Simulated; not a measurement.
Crystal: CaF2 (Fluorite).

```
Ca F
1.0
     0.00000    2.73100    2.73100
     2.73100    0.00000    2.73100
     2.73100    2.73100    0.00000
Ca F
1 2
Direct
  0.00000 0.00000 0.00000
  0.75000 0.75000 0.75000
  0.25000 0.25000 0.25000
```

| Property | Result |
| --- | --- |
| Program | unnamed code |
| Task | single point |
| Functional | PBE |
| Potentials or basis | all-electron LAPW, scalar-relativistic |
| Cutoff | 260 eV (chosen from the basis error) |
| Basis error allowed | 0.001 eV/atom |
| k mesh | 8 × 8 × 8 |
| Occupations | fermi-dirac, width 0.05 eV |
| Spin | no spin polarisation |

On this cell: pressure 2.2 GPa; largest force zero by symmetry; band gap on the k mesh 7.29 eV, indirect (least direct gap 7.55 eV).

The same run follows on a disturbed copy (atoms moved at random, drawn with an rms of 0.05 Å):

```
Ca F
1.0
     0.00000    2.73100    2.73100
     2.73100    0.00000    2.73100
     2.73100    2.73100    0.00000
Ca F
1 2
Direct
  0.01836 0.99261 0.98939
  0.74299 0.75433 0.75807
  0.25247 0.23975 0.24184
```

**Question.** What changes?

**Answer.** The energy moves by +7.9 meV/atom; pressure 2.5 GPa; largest force 0.403 eV/Å; band gap on the k mesh 7.27 eV, indirect (least direct gap 7.52 eV).

Forces in eV/Å, atoms in the order of the input:
```
Ca   0.168 -0.153 -0.211
F   -0.397  0.026  0.064
F    0.230  0.127  0.147
```

Stress tensor (GPa, compression positive):
```
2.61 0.05 0.04
0.05 2.45 0.94
0.04 0.94 2.42
```

A k mesh can miss the band edges.

Timing: of two timed runs behind this (PBE single point; inputs of 3 atoms), the shorter took 6.7 s of wall time and the longer 94 s, on 2 threads of AMD EPYC 7R43 (Zen 3). Launch command: `dft run input.yaml --threads 2 --pin off --max-ram 6144MiB --backend cpu --events-out ev --progress --plain --runs-dir out`. The hosts were shared, so the times are rough. The program was a development build.
